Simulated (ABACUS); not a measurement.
# TiS: equation of state with PBE

Crystal: TiS.

```
CELL_PARAMETERS angstrom
3.26717 0.00000 0.00000
-1.63359 2.82945 0.00000
0.00000 0.00000 3.21706
ATOMIC_POSITIONS crystal
Ti 0.66667 0.33333 0.00000
S 0.00000 0.00000 0.50000
```

The cell comes from a database or a generator and needn't be the stable form of this composition.

```yaml
Program: ABACUS 3.10.1
Task: equation of state
Functional: PBE
Potentials_or_basis: PseudoDojo NC SR 0.4.1 PBE standard
Cutoff: 1361 eV
Density_cutoff: 5442 eV
Basis: DZP LCAO (the cutoffs set its grid)
k_mesh: 9 × 9 × 8
Occupations: fermi-dirac, width 0.05 eV
Spin: no spin polarisation
```

| Property | Result |
| --- | --- |
| Equilibrium volume | 15.02 Å³/atom |
| Bulk modulus at fixed shape and positions | 138 GPa |
| Pressure derivative of the bulk modulus | 4.5 |

Energy against volume, from the lowest point:
```tsv
volume (Å³/atom)	energy (meV/atom)
13.978	35.02
14.275	16.95
14.572	5.55
14.870	0.06
15.167	0.00
15.465	4.69
15.762	13.71
```

All runs of the series together: 35 s on 4 threads of Intel(R) Xeon(R) CPU @ 2.60GHz (Ice Lake), with other jobs on the host.

Caveat: the atomic orbitals were generated for these runs and aren't a published set; the cell was scaled at fixed shape and fractional positions, which overstates the stiffness of a crystal with free parameters, most of all of layers and chains; the basis of atomic orbitals isn't converged, which shifts pressures, moduli and gaps.
